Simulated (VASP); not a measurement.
A run of VASP 6.6.1:

Contents of INCAR:

```
ALGO = Fast ; EDIFF = 1E-8
ENCUT = 520 ; GGA = PE
ISIF = 2 ; ISMEAR = -1
LASPH = True ; LCHARG = False
LEFG = True ; LREAL = Auto
LWAVE = False ; NBANDS = 48
NELM = 80 ; PREC = Accurate
SIGMA = 0.02
```

File KPOINTS:

```
k-points
0
Gamma
  5 5 3
```

Contents of POSCAR:

```
BeH2O2
1.0
    4.5356000000      0.0000000000      0.0000000000
    0.0000000000      4.6317000000      0.0000000000
    0.0000000000      0.0000000000      7.0379000000
Be H O
4 8 8
Direct
    0.0309000000      0.7070000000      0.6264000000
    0.4691000000      0.2930000000      0.1264000000
    0.5309000000      0.7930000000      0.3736000000
    0.9691000000      0.2070000000      0.8736000000
    0.2713000000      0.0973000000      0.5601000000
    0.2287000000      0.9027000000      0.0601000000
    0.7713000000      0.4027000000      0.4399000000
    0.7287000000      0.5973000000      0.9399000000
    0.3525000000      0.4327000000      0.7791000000
    0.1475000000      0.5673000000      0.2791000000
    0.8525000000      0.0673000000      0.2209000000
    0.6475000000      0.9327000000      0.7209000000
    0.1922000000      0.1083000000      0.0427000000
    0.3078000000      0.8917000000      0.5427000000
    0.6922000000      0.3917000000      0.9573000000
    0.8078000000      0.6083000000      0.4573000000
    0.1553000000      0.4157000000      0.7297000000
    0.3447000000      0.5843000000      0.2297000000
    0.6553000000      0.0843000000      0.2703000000
    0.8447000000      0.9157000000      0.7703000000
```

Potentials or basis: VASP PAW PBE potentials, release 64 (Be, H, O).

Command:

```bash
$ cat potpaw_PBE.64/Be/POTCAR potpaw_PBE.64/H/POTCAR potpaw_PBE.64/O/POTCAR > POTCAR
$ mpirun -np 1 vasp_std > vasp.out
```

Hardware: 1 thread of Intel(R) Xeon(R) 6975P-C (Granite Rapids) (shared host).

Task: How long does it take, and how much memory?

Result: Wall time 95 s on 1 thread of Intel(R) Xeon(R) 6975P-C (Granite Rapids), on a shared host, peak memory 0.29 GiB. Counts: scf iterations 21, k points 18.
